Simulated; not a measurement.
CuWO4, relaxation

Run with:

```bash
dft run input.yaml --threads 2 --pin off --max-ram 4096MiB --backend cpu --events-out ev --progress --plain --runs-dir out
```

input.yaml:

```yaml
crystal:
  lattice:
    - [4.76761062, 0.0, 0.0]
    - [0.74018471, 5.86744209, 0.0]
    - [-0.21314501, -0.12708903, 4.93961119]
  atoms:
    - { symbol: W, position: [0.02117, 0.17347, 0.25421], spin: 1.0 }
    - { symbol: W, position: [0.97883, 0.82653, 0.74579], spin: -1.0 }
    - { symbol: Cu, position: [0.4953, 0.6601, 0.2453], spin: 1.0 }
    - { symbol: Cu, position: [0.5047, 0.3399, 0.7547], spin: -1.0 }
    - { symbol: O, position: [0.249, 0.3519, 0.4239] }
    - { symbol: O, position: [0.751, 0.6481, 0.5761] }
    - { symbol: O, position: [0.2162, 0.8811, 0.4276] }
    - { symbol: O, position: [0.7838, 0.1189, 0.5724] }
    - { symbol: O, position: [0.7362, 0.3801, 0.097] }
    - { symbol: O, position: [0.2638, 0.6199, 0.903] }
    - { symbol: O, position: [0.779, 0.9073, 0.0502] }
    - { symbol: O, position: [0.221, 0.0927, 0.9498] }
kpoints:
  mp_grid: { grid: [4, 3, 4], shift: [0.5, 0.5, 0.5] }
magnetization:
  spin_polarized: true
scf:
  occupations: { method: cold, width: 0.0565 }
  lower_state_search: "off"
hamiltonian:
  pseudopotentials: { kind: paw }
  xc: pbe
  hubbard:
    projectors: all-electron-ortho-atomic
    sites: [{ species: Cu, l: d, u_eff: 4.75 }]
basis:
  ecutwfc: 420
  fft_grid_basis: typed
relax:
  max_steps: 40
  cell: { p_target: 0.0 }
  f_tol: 0.03
output:
  forces: true
  stress: true
  eigenvalues: true
  populations: true
  elf: true
  write_potential: true
  volumetric_format: npy
  dos:
    e_range: [-12, 8]
    de: 0.05
    projected: { site_lists: { Cu: [Cu], O: [O], W: [W] } }
  write_density: true
  bader: false
checkpoint:
  read: saved_state
```

Origin of the cell: a database entry, scaled a little.

The saved state is a converged single point of the same cell, with its larger moments on Cu3 up, Cu4 down.

Steps («new basis» is an SCF on plane waves selected anew at the same cell):

```tsv
step	ΔF (meV/atom)	max force component (eV/Å)	P (GPa)	volume (Å³)	SCF iterations	step was
1	0.0	0.505	-0.99	138.18	13	accepted
2	-3.0	0.153	0.24	138.67	8	accepted
3	-4.1	0.116	0.03	139.81	8	accepted
4	-4.7	0.067	0.31	140.44	9	accepted
5	-4.6	0.055	-0.20	141.13	7	accepted
6	-4.6	0.076	0.17	141.05	10	rejected
7	-4.7	0.013	0.01	141.03	16	accepted
8	-4.7	0.018	-0.05	141.10	9	accepted
9	-4.7	0.023	0.04	141.08	8	accepted
10	-4.7	0.007	-0.01	141.10	6	accepted
11	-6.5	0.006	0.23	141.10	9	new basis
12	-6.1	0.108	0.20	142.30	8	accepted
13	-6.2	0.032	-0.11	142.36	8	accepted
14	-6.2	0.013	-0.01	142.33	8	accepted
15	-6.2	0.002	0.01	142.34	7	accepted
16	-6.7	0.002	0.03	142.34	8	new basis
17	-6.7	0.004	0.01	142.60	8	accepted
18	-6.8	0.004	0.01	142.60	8	new basis
```

Step 1, with forces in eV/Å:

```xyz
12
Lattice="4.768 0.000 0.000 0.740 5.867 0.000 -0.213 -0.127 4.940" Properties=species:S:1:pos:R:3:forces:R:3 pbc="T T T" step=1
W     0.175    0.986    1.256   -0.077   -0.300   -0.231
W     5.120    4.755    3.684    0.077    0.300    0.231
Cu    2.798    3.842    1.212    0.073   -0.071    0.072
Cu    2.497    1.898    3.728   -0.073    0.071   -0.072
O     1.357    2.011    2.094    0.019    0.044    0.188
O     3.937    3.729    2.846   -0.019   -0.044   -0.188
O     1.592    5.115    2.112   -0.440    0.197    0.202
O     3.703    0.625    2.827    0.440   -0.197   -0.202
O     3.771    2.218    0.479    0.105   -0.126    0.120
O     1.524    3.522    4.460   -0.105    0.126   -0.120
O     4.375    5.317    0.248    0.505    0.062   -0.191
O     0.920    0.423    4.692   -0.505   -0.062    0.191
```

Step 2, with forces in eV/Å:

```xyz
12
Lattice="4.768 0.030 -0.006 0.777 5.902 -0.010 -0.220 -0.137 4.931" Properties=species:S:1:pos:R:3:forces:R:3 pbc="T T T" step=2
W     0.179    0.984    1.252   -0.041   -0.123   -0.071
W     5.147    4.812    3.664    0.041    0.123    0.071
Cu    2.820    3.881    1.204    0.064   -0.105    0.093
Cu    2.506    1.915    3.712   -0.064    0.105   -0.093
O     1.355    2.022    2.089    0.103   -0.037    0.152
O     3.971    3.774    2.827   -0.103    0.037   -0.152
O     1.601    5.151    2.103    0.037    0.021    0.014
O     3.725    0.645    2.813   -0.037   -0.021   -0.014
O     3.777    2.245    0.478   -0.064   -0.007    0.023
O     1.549    3.551    4.438    0.064    0.007   -0.023
O     4.444    5.371    0.251    0.035    0.124   -0.153
O     0.882    0.425    4.665   -0.035   -0.124    0.153
```

Step 3, with forces in eV/Å:

```xyz
12
Lattice="4.793 0.051 -0.020 0.807 5.929 -0.018 -0.236 -0.143 4.928" Properties=species:S:1:pos:R:3:forces:R:3 pbc="T T T" step=3
W     0.174    0.979    1.256    0.049   -0.042   -0.064
W     5.189    4.858    3.634   -0.049    0.042    0.064
Cu    2.850    3.905    1.194    0.034   -0.091    0.060
Cu    2.514    1.932    3.696   -0.034    0.091   -0.060
O     1.355    2.017    2.092    0.060   -0.046    0.116
O     4.009    3.820    2.798   -0.060    0.046   -0.116
O     1.625    5.174    2.096    0.032   -0.005   -0.001
O     3.739    0.663    2.794   -0.032    0.005    0.001
O     3.796    2.261    0.470   -0.078    0.056   -0.047
O     1.568    3.576    4.419    0.078   -0.056    0.047
O     4.496    5.431    0.216   -0.007    0.034   -0.048
O     0.868    0.405    4.674    0.007   -0.034    0.048
```

Step 4, with forces in eV/Å:

```xyz
12
Lattice="4.810 0.076 -0.042 0.840 5.957 -0.037 -0.260 -0.158 4.915" Properties=species:S:1:pos:R:3:forces:R:3 pbc="T T T" step=4
W     0.172    0.973    1.252    0.067   -0.019    0.027
W     5.218    4.902    3.584   -0.067    0.019   -0.027
Cu    2.875    3.923    1.172   -0.045   -0.024    0.003
Cu    2.515    1.952    3.665    0.045    0.024   -0.003
O     1.354    2.007    2.096   -0.045   -0.038   -0.027
O     4.036    3.868    2.740    0.045    0.038    0.027
O     1.646    5.193    2.074    0.011   -0.005   -0.022
O     3.744    0.682    2.762   -0.011    0.005    0.022
O     3.811    2.286    0.446    0.005    0.020   -0.044
O     1.579    3.589    4.391   -0.005   -0.020    0.044
O     4.540    5.495    0.167    0.018    0.002   -0.007
O     0.850    0.380    4.669   -0.018   -0.002    0.007
```

Step 5, with forces in eV/Å:

```xyz
12
Lattice="4.820 0.082 -0.044 0.850 5.968 -0.036 -0.263 -0.158 4.921" Properties=species:S:1:pos:R:3:forces:R:3 pbc="T T T" step=5
W     0.173    0.972    1.254    0.055   -0.015   -0.017
W     5.233    4.920    3.587   -0.055    0.015    0.017
Cu    2.880    3.928    1.175   -0.021   -0.023    0.000
Cu    2.526    1.965    3.665    0.021    0.023    0.000
O     1.355    2.005    2.099   -0.017   -0.015   -0.003
O     4.051    3.888    2.741    0.017    0.015    0.003
O     1.653    5.202    2.078    0.001   -0.005   -0.014
O     3.753    0.691    2.763   -0.001    0.005    0.014
O     3.825    2.295    0.441   -0.004    0.023   -0.006
O     1.581    3.598    4.400    0.004   -0.023    0.006
O     4.559    5.515    0.163    0.016   -0.010   -0.017
O     0.848    0.378    4.678   -0.016    0.010    0.017
```

Step 9, with forces in eV/Å:

```xyz
12
Lattice="4.826 0.092 -0.047 0.862 5.955 -0.032 -0.267 -0.154 4.926" Properties=species:S:1:pos:R:3:forces:R:3 pbc="T T T" step=9
W     0.187    0.969    1.255    0.004    0.009    0.023
W     5.234    4.924    3.591   -0.004   -0.009   -0.023
Cu    2.875    3.909    1.182    0.001   -0.001    0.002
Cu    2.546    1.984    3.664   -0.001    0.001   -0.002
O     1.366    2.004    2.100   -0.003   -0.002   -0.001
O     4.055    3.889    2.746    0.003    0.002    0.001
O     1.658    5.187    2.081    0.003   -0.005   -0.003
O     3.764    0.706    2.765   -0.003    0.005    0.003
O     3.842    2.303    0.441   -0.006    0.006   -0.002
O     1.580    3.590    4.405    0.006   -0.006    0.002
O     4.574    5.514    0.163   -0.011    0.001    0.015
O     0.847    0.379    4.683    0.011   -0.001   -0.015
```

Step 11, with forces in eV/Å:

```xyz
12
Lattice="4.826 0.092 -0.048 0.862 5.955 -0.032 -0.268 -0.153 4.926" Properties=species:S:1:pos:R:3:forces:R:3 pbc="T T T" step=11
W     0.188    0.970    1.255   -0.006   -0.003   -0.001
W     5.233    4.924    3.591    0.006    0.003    0.001
Cu    2.875    3.910    1.182   -0.001   -0.003   -0.002
Cu    2.546    1.984    3.664    0.001    0.003    0.002
O     1.366    2.004    2.101    0.002    0.001    0.001
O     4.055    3.889    2.745   -0.002   -0.001   -0.001
O     1.658    5.187    2.081   -0.001   -0.001    0.002
O     3.763    0.706    2.765    0.001    0.001   -0.002
O     3.841    2.303    0.441    0.000    0.001    0.000
O     1.580    3.591    4.405    0.000   -0.001    0.000
O     4.574    5.514    0.163    0.000    0.001   -0.004
O     0.847    0.380    4.683    0.000   -0.001    0.004
```

Step 12, with forces in eV/Å:

```xyz
12
Lattice="4.858 0.124 -0.055 0.907 5.989 -0.043 -0.278 -0.164 4.914" Properties=species:S:1:pos:R:3:forces:R:3 pbc="T T T" step=12
W     0.194    0.970    1.254   -0.054   -0.076   -0.059
W     5.294    4.979    3.561    0.054    0.076    0.059
Cu    2.915    3.943    1.172    0.015   -0.023   -0.027
Cu    2.573    2.007    3.643   -0.015    0.023    0.027
O     1.371    2.003    2.096    0.108    0.054    0.072
O     4.117    3.946    2.719   -0.108   -0.054   -0.072
O     1.697    5.215    2.067   -0.001    0.002    0.005
O     3.791    0.735    2.748    0.001   -0.002   -0.005
O     3.889    2.343    0.428   -0.096    0.043   -0.009
O     1.599    3.607    4.387    0.096   -0.043    0.009
O     4.648    5.586    0.142   -0.034    0.011    0.002
O     0.840    0.364    4.673    0.034   -0.011   -0.002
```

Step 13, with forces in eV/Å:

```xyz
12
Lattice="4.853 0.126 -0.060 0.909 5.987 -0.042 -0.282 -0.163 4.923" Properties=species:S:1:pos:R:3:forces:R:3 pbc="T T T" step=13
W     0.194    0.969    1.257    0.032   -0.009    0.012
W     5.286    4.982    3.564   -0.032    0.009   -0.012
Cu    2.911    3.939    1.170    0.007    0.011    0.021
Cu    2.570    2.012    3.651   -0.007   -0.011   -0.021
O     1.373    2.004    2.102   -0.019   -0.026   -0.020
O     4.107    3.947    2.719    0.019    0.026    0.020
O     1.694    5.213    2.070   -0.014    0.005    0.005
O     3.786    0.738    2.751    0.014   -0.005   -0.005
O     3.876    2.342    0.429    0.008   -0.017    0.008
O     1.604    3.609    4.392   -0.008    0.017   -0.008
O     4.643    5.586    0.136    0.016   -0.001   -0.015
O     0.837    0.366    4.685   -0.016    0.001    0.015
```

Step 18, with forces in eV/Å:

```xyz
12
Lattice="4.861 0.133 -0.064 0.918 5.989 -0.043 -0.287 -0.163 4.923" Properties=species:S:1:pos:R:3:forces:R:3 pbc="T T T" step=18
W     0.197    0.967    1.257   -0.003    0.001    0.003
W     5.295    4.992    3.559    0.003   -0.001   -0.003
Cu    2.919    3.943    1.169   -0.003   -0.002   -0.003
Cu    2.573    2.016    3.646    0.003    0.002    0.003
O     1.375    2.002    2.101   -0.001    0.001    0.001
O     4.117    3.957    2.715    0.001   -0.001   -0.001
O     1.699    5.214    2.068   -0.001   -0.003    0.002
O     3.793    0.745    2.748    0.001    0.003   -0.002
O     3.884    2.345    0.427    0.001   -0.001    0.000
O     1.609    3.614    4.389   -0.001    0.001    0.000
O     4.659    5.594    0.131    0.003    0.004    0.000
O     0.833    0.365    4.685   -0.003   -0.004    0.000
```

| Property | Result |
| --- | --- |
| Free energy lowered by | 6.8 meV/atom |
| Volume change | 3.20 % |
| Final pressure | 0.01 GPa |
| Relaxation steps listed | 18 |
| Site moments at the end (small spheres, which read low) | Cu3 +0.7, Cu4 -0.7 μB |
| Total moment | 0.00 μB |

Caveats: no spin-orbit coupling, though heavy elements are present; the magnetic state was chosen at the start cell and may not be the lowest after relaxing.

It ran for 10 min on 2 threads of Arm Neoverse V2 (shared host), peak memory 0.75 GiB, from a saved density.
